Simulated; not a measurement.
## In$_{2}$Ag: levels along high-symmetry lines

```xyz
6
Lattice="-3.4345 3.4345 2.8020 3.4345 -3.4345 2.8020 3.4345 3.4345 -2.8020" Properties=species:S:1:pos:R:3 pbc="T T T"
In    4.5198    1.0853    0.0000
In    2.3492    1.0853    2.8020
In   -1.0853    2.3492    2.8020
In    1.0853    2.3492    0.0000
Ag    0.0000    0.0000    4.2030
Ag    0.0000    0.0000    1.4010
```

Atom numbers follow the list: In1, In2, In3, In4, Ag5, Ag6.

The cell is COD entry 1509416, as deposited and not checked against the literature; nothing was relaxed. It is an old determination, and later ones may differ.

Spin–orbit coupling is left out, though it moves levels of the heavy atoms by tenths of an eV or more.

Level of theory: DFT, PBE, all-electron LAPW, scalar-relativistic.

Settings: a Γ-centred 8×8×7 k mesh, Fermi–Dirac smearing of 0.03 eV, basis error target 1 meV/atom, no spin polarisation; this mesh doesn't keep the crystal's whole symmetry, which leaves small spurious terms.

Points in fractions of the reciprocal vectors of this cell: Γ (0, 0, 0), X (0, 0, 0.5), M (-0.5, 0.5, 0.5), Z (0.416, 0.416, -0.416), Z0 (-0.416, 0.584, 0.416), P (0.25, 0.25, 0.25). The path joins them by straight lines in the order Γ–X–M–Γ–Z–Z0–M–X–P; legs that retrace an earlier one aren't tabulated. Energies are in eV from the Fermi level.

Task: List the levels at Γ between -8 and 6 eV.

Result: -6.31, -6.30, -6.29 (×2), -5.43, -5.21, -4.97, -4.45 (×2), -4.24, -2.58 (×2), -2.19, -1.34, -0.91, -0.63, -0.62, -0.42, 0.21, 0.22, 0.87, 2.36, 5.16, 5.27, 5.42 (×2).

Task: List the levels at Z between -8 and 6 eV.

Result: -6.79, -6.40, -6.23, -6.22, -6.14, -5.89 (×2), -5.28, -5.26, -4.97, -4.84, -4.48, -4.45 (×2), -4.04, -1.33, 1.14, 1.75, 1.96 (×2), 4.41, 5.28 (×2).

Task: List the levels at X between -8 and 6 eV.

Result: -7.89, -7.88, -6.40, -6.27, -5.98, -5.59, -5.28, -5.20, -5.05, -4.50, -4.49, -4.44, -2.96, -2.34, -2.07, -0.88, -0.79, -0.41, 0.55, 0.89, 3.82, 4.77, 4.98, 5.24, 5.28, 5.63, 5.72.

Task: What is the band gap?

Result: none: bands cross the Fermi level, a metal.

Timing: the run behind this (6 atoms in its input) took 3.2 min (wall time) on 2 threads (processor not recorded). The program was a development build.
